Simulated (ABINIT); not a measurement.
ZrTiN2: single point with PBE

The system is ZrTiN2.

```xyz
4
Lattice="1.5739 0.9087 5.1182 -1.5739 0.9087 5.1182 0.0000 -1.8174 5.1182" Properties=species:S:1:pos:R:3 pbc="T T T"
Zr    0.0000    0.0000    7.6772
Ti    0.0000    0.0000    0.0000
N     0.0000    0.0000    3.9357
N     0.0000    0.0000   11.4187
```

The cell comes from a database or a generator and needn't be the stable form of this composition.

```json
{"Program": "ABINIT 10.8.3 (patched build)", "Task": "single point", "Functional": "PBE", "Potentials or basis": "JTH PAW PBE v2.0", "Cutoff": "707 eV", "k mesh": "10 × 10 × 10", "Occupations": "fermi-dirac, width 0.05 eV", "Spin": "no spin polarisation", "Fine-grid cutoff": "1306.15 eV", "Exchange and correlation inside the PAW spheres": "full angular mesh (pawxcdev 0, this build's default; the released program takes 1)"}
```

```
Pressure                                              : -2.8 GPa
Largest force                                         : 0.226 eV/Å
Band gap on the k mesh                                : none (metal or under the smearing width)
Valence electrons inside the program's atomic spheres : Zr 9.10; Ti 10.26; N 2.55
```

Forces in eV/Å, atoms in the order of the input:
```
Zr   0.000  0.000  0.000
Ti   0.000  0.000  0.000
N    0.000  0.000 -0.226
N    0.000  0.000  0.226
```

Stress tensor (GPa, compression positive):
```
-2.98  0.00  0.00
 0.00 -2.98  0.00
 0.00  0.00 -2.43
```

Levels at points of the mesh, in eV from the Fermi level:
| k point | band 13 | band 14 | band 15 | band 16 | band 17 | band 18 | band 19 | band 20 | band 21 |
| --- | --- | --- | --- | --- | --- | --- | --- | --- | --- |
| (0.00, 0.00, 0.00) | -5.44 | -2.29 | -2.29 | -2.21 | -0.50 | -0.50 | -0.47 | 0.97 | 0.97 |
| (0.50, 0.00, 0.00) | -5.49 | -4.61 | -4.48 | -4.32 | -0.44 | -0.34 | 1.60 | 1.79 | 3.57 |
| (0.50, 0.50, 0.00) | -5.39 | -5.06 | -3.19 | -3.18 | -3.06 | 1.50 | 1.71 | 2.30 | 2.31 |
| (0.50, 0.50, 0.50) | -4.47 | -4.47 | -4.20 | -4.20 | 0.34 | 0.34 | 0.52 | 0.77 | 1.32 |

Wall time 7.9 min on 1 thread of Arm Neoverse V1, with other jobs on the host, peak memory 0.39 GiB.
